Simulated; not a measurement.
# SiO2: Si on an O site

Level of theory: DFT PBE, scalar-relativistic, plane waves, PAW. (420 eV cutoff, 2×2×2 k-mesh, shifted by half a step, Gaussian smearing of 0.01 eV, collinear spin in charge -1 alone)

Host crystal, relaxed:

```yaml
crystal:
  lattice:
    - [5.01843, 0.00000, 0.00000]
    - [-2.50922, 4.34609, 0.00000]
    - [0.00000, 0.00000, 5.50950]
  atoms:
    - { symbol: Si, position: [0.00000, 0.47642, 0.33333] }
    - { symbol: Si, position: [0.52358, 0.52358, 0.00000] }
    - { symbol: Si, position: [0.47642, 0.00000, 0.66667] }
    - { symbol: O, position: [0.15837, 0.74396, 0.53898] }
    - { symbol: O, position: [0.58559, 0.84163, 0.87232] }
    - { symbol: O, position: [0.25604, 0.41441, 0.20565] }
    - { symbol: O, position: [0.41441, 0.25604, 0.79435] }
    - { symbol: O, position: [0.84163, 0.58559, 0.12768] }
    - { symbol: O, position: [0.74396, 0.15837, 0.46102] }
```

Supercell of 36 atoms, rows in host cell vectors: 1 0 1; 1 0 -1; 1 2 0. Atoms relax at the host's cell, keeping the symmetry that the supercell leaves at the site. The cell is small, so energies carry finite-size errors of tenths of an eV. The host's Kohn–Sham gap is 5.68 eV. Atoms are taken from and returned to the elements' standard states. Charged cells are corrected for image charges with the computed static dielectric tensor (mean 4.6) and aligned with the host's potential at far atoms (alignment terms reach 0.83 eV). No band-filling term is added, and the Fermi level counts from the host's valence band top.

Defect: Si on an O site at (0.158, 0.744, 0.539) of the host cell.

(1) What is the formation energy of the neutral defect?

(2) Does the neutral defect carry a moment, and how do its surroundings relax?

(3) Charges 0, -1, -2 were computed. Which is stable where in the gap?

Results:

(1) 8.16 eV.

(2) The neutral run had no spin polarisation, so a moment wasn't tested. The nearest neighbours before are 2 Si at 1.63 Å; after relaxation the atoms near the site are 1 Si at 2.31 Å, 1 Si at 2.33 Å, 1 O at 2.91 Å, 1 O at 2.99 Å; the largest move is 0.99 Å.

(3) Among the charges computed the stable one is 0 at the valence band top, changing to -1 at 3.95 eV. In charge -2 the extra carrier would gain by moving to a band edge of the host, so it isn't bound in the gap. Levels between neighbouring charges: (0/-1) 3.95 eV, (-1/-2) 5.96 eV.

Run times: 6 of the runs behind this (inputs of 2 to 36 atoms) took 1.4 s to 3.7 min of wall time each (median 81 s), on 1 to 4 threads of Arm Neoverse V2 or Intel Xeon 6975P-C (Granite Rapids), where recorded. For example: PBE single point, 4 s on 4 threads; PBE relaxation (3 runs), 2 to 3.7 min each on 4 threads. Launch command of the longest: `dft run input.yaml --threads 4 --pin off --max-ram 10240MiB --backend cpu --events-out ev --progress --plain --runs-dir out`. This isn't a like-for-like benchmark. Some machines were shared with other jobs. The program was a development build.
